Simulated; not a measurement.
Crystal: CrCuSe2.

```
CELL_PARAMETERS angstrom
1.83800 1.06117 6.45667
-1.83800 1.06117 6.45667
0.00000 -2.12234 6.45667
ATOMIC_POSITIONS crystal
Se 0.26100 0.26100 0.26100
Se 0.73900 0.73900 0.73900
Cu 0.85600 0.85600 0.85600
Cr 0.00000 0.00000 0.00000
```

Base run:

* Program: an electronic-structure code
* Functional: PBEsol
* Potentials or basis: all-electron LAPW, scalar-relativistic
* Cutoff: 351 eV
* Density cutoff: 1404 eV
* Basis error allowed: 0.002 eV/atom
* k mesh: 9 × 9 × 9
* Occupations: fermi-dirac, width 0.05 eV
* Spin: collinear spin, ferromagnetic start
* Starting moments: [0.0, 0.0, 0.6, 3.0] μB

Its results: band gap on the k mesh 0.11 eV, indirect (least direct gap 0.46 eV); pressure -2.7 GPa; net moment 3.00 μB per cell; site moments Se -0.03, -0.08; Cu -0.00; Cr +2.80 μB; largest force 0.808 eV/Å.

Problem. The run is repeated on the same cell with these changes: functional from PBEsol to LDA. What comes out?

Solution. Band gap on the k mesh 0.06 eV, indirect (least direct gap 0.37 eV); pressure -5.9 GPa; net moment 2.99 μB per cell; site moments Se -0.02, -0.07; Cu +0.00; Cr +2.77 μB; largest force 0.817 eV/Å.

LDA binds more tightly than PBEsol, so the same cell stands under less pressure.

Caveats: only a ferromagnetic start was run, and an antiferromagnetic order may lie lower in energy.

A k mesh can miss the band edges.

Not every run made on this cell is shown here.

Wall times with 4 atoms in the input: LDA band structure, 3.4 min; PBEsol band structure, 3.6 min. They ran on 4 threads of Intel Xeon at 2.5 GHz (Skylake/Cascade Lake). Launch command: `dft run input.yaml --threads 4 --pin off --max-ram 12288MiB --backend cpu --events-out ev --progress --plain --runs-dir out`. This isn't a like-for-like benchmark. The hosts were shared, so the times are rough. The program was a development build.
